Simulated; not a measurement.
FeSi2 (Linzhiite): equation of state with PBEsol

Crystal: FeSi2 (Linzhiite).

```
Fe Si
1.0
     2.68400    0.00000    0.00000
     0.00000    2.68400    0.00000
     0.00000    0.00000    5.12800
Fe Si
1 2
Cartesian
  0.0000 0.0000 0.0000
  1.3420 1.3420 3.7434
  1.3420 1.3420 1.3846
```

```
Program             : unnamed code
Task                : equation of state
Functional          : PBEsol
Potentials or basis : all-electron LAPW, scalar-relativistic
Basis error allowed : 0.002 eV/atom
k mesh              : 10 × 10 × 5
Occupations         : fermi-dirac, width 0.05 eV
Spin                : collinear spin, ferromagnetic start
Starting moments    : [3.0, 0.0, 0.0] μB
```

| Property | Result |
| --- | --- |
| Equilibrium volume | 12.22 Å³/atom |
| Bulk modulus at fixed shape and positions | 204 GPa |
| Pressure derivative of the bulk modulus | 4.6 |

Energy against volume, from the lowest point:
```tsv
volume (Å³/atom)	energy (meV/atom)
11.575	23.20
11.821	8.18
12.068	0.71
12.314	0.00
12.560	5.36
12.806	16.14
13.053	31.65
```

All runs of the series together: 99 s on 4 threads of Arm Neoverse V1, on a shared host.

Caveat: the cell was scaled at fixed shape and fractional positions, which overstates the stiffness of a crystal with free parameters, most of all of layers and chains; the starting moments weren't kept.
